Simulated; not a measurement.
Electron–phonon coupling and T_c of NbMoW, calculated with an electronic-structure code

Space group Fmm2 (No. 42), 3 atoms in the cell of the first input below: a = 7.103 Å, b = 6.920 Å, c = 2.758 Å, α = 82.41°, β = 74.96°, γ = 22.63°.

The structure comes from the Materials Project database of computed cells (whether it is a measured phase wasn't checked), relaxed without spin–orbit coupling to zero pressure (pressure 0.0 GPa with this functional, without spin–orbit coupling). Functional: PBEsol.

Input:

```yaml
crystal:
  lattice:
    - [0.0, 2.2547193508, 6.7353164043]
    - [1.5874752105, 0.0, 6.7353164043]
    - [1.5874752105, 2.2547193508, 0.0]
  atoms:
    - { symbol: Mo, position: [0.0025428549, 0.0025428549, 0.9974571451] }
    - { symbol: Nb, position: [0.3337456047, 0.3337456047, 0.6662543953] }
    - { symbol: W, position: [0.6637105504, 0.6637105504, 0.3362894496] }
basis:
  ecutwfc: 420
  ecutrho_ratio: 4
kpoints:
  mp_grid: { grid: [14, 14, 14] }
hamiltonian:
  xc: pbesol
scf:
  occupations: { method: methfessel_paxton, width: 0.2 }
output: {}
phonons:
  supercell: [2, 2, 2]
  qpath:
    path:
      - [[0.0, 0.0, 0.0], [0.5, 0.0, 0.5], [0.0, -0.5, 0.5], [-0.5, -0.5, 0.0], [0.0, 0.0, 0.0], [0.0, -0.3878158, -0.3878158]]
      - [[0.0, -0.6121842, 0.3878158], [0.0, -0.5, 0.5]]
      - [[0.5, 0.0, 0.5], [0.5, -0.13996009, 0.36003991]]
      - [[-0.5, -0.86003991, -0.36003991], [-0.5, -0.5, 0.0]]
    npoints: 6
  electrical_resistivity: { mesh: [28, 28, 28], temperatures: [50, 100, 200, 300, 500] }
  superconductivity: { mesh: [28, 28, 28], eliashberg_equations: false }
```

```bash
dft run input.yaml --threads 8 --pin off --max-ram 15360MiB --backend cpu --events-out ev --progress --plain --runs-dir out
```

Time: 29 min on 8 threads of Intel(R) Xeon(R) Platinum 8488C (Sapphire Rapids), with other jobs on the host, peak memory 13 GiB.

On the finest mesh λ = 0.2438, ω_log = 22.511 meV, N(E_F) = 0.741 states per eV, spin and cell. λ by mesh: 28×28×28 0.244, 14×14×14 0.230, 7×7×7 0.242.

Problem. What T_c does McMillan's formula in the Allen–Dynes form give for μ* = 0.10?

Solution. T_c = (ω_log/1.2) exp[−1.04(1+λ)/(λ − μ*(1+0.62λ))] = (261.23 K/1.2) × exp(−1.2936/0.1287) = 0.01 K. λ still moved by 6 % between the two finest meshes, so T_c isn't settled to the digits shown. By mesh, finest first, the same formula gives 0.01, 0.00, 0.01 K.

Caveats: a T_c this low hangs on μ* by orders of magnitude and means in effect no superconductivity; no spin-orbit coupling, which matters for these elements; small supercell, couplings not converged in it; λ is not converged in the mesh, and T_c depends on it steeply.

The coupling is weak: with λ = 0.2438, the phonon attraction only modestly exceeds the Coulomb repulsion, and the exponential in McMillan's formula suppresses T_c almost completely. The phonon scale, ω_log = 22.511 meV, is not small, so soft prefactors are not what limits pairing.

The likely reason is band filling. The cell is an ordered arrangement on a nearly body-centred cubic lattice, where a deep minimum in the density of states separates bonding from antibonding d states. Niobium alone has its Fermi level in a region of high density of states, but molybdenum and tungsten each bring an additional valence electron and push it towards the minimum. This leaves few states for pairing, while the well-filled bonding states stiffen the lattice, and both effects lower λ. The result fits the known collapse of superconductivity in niobium–molybdenum alloys as molybdenum is added. Because only one ordered arrangement was computed, the effect of chemical disorder on the coupling remains open.
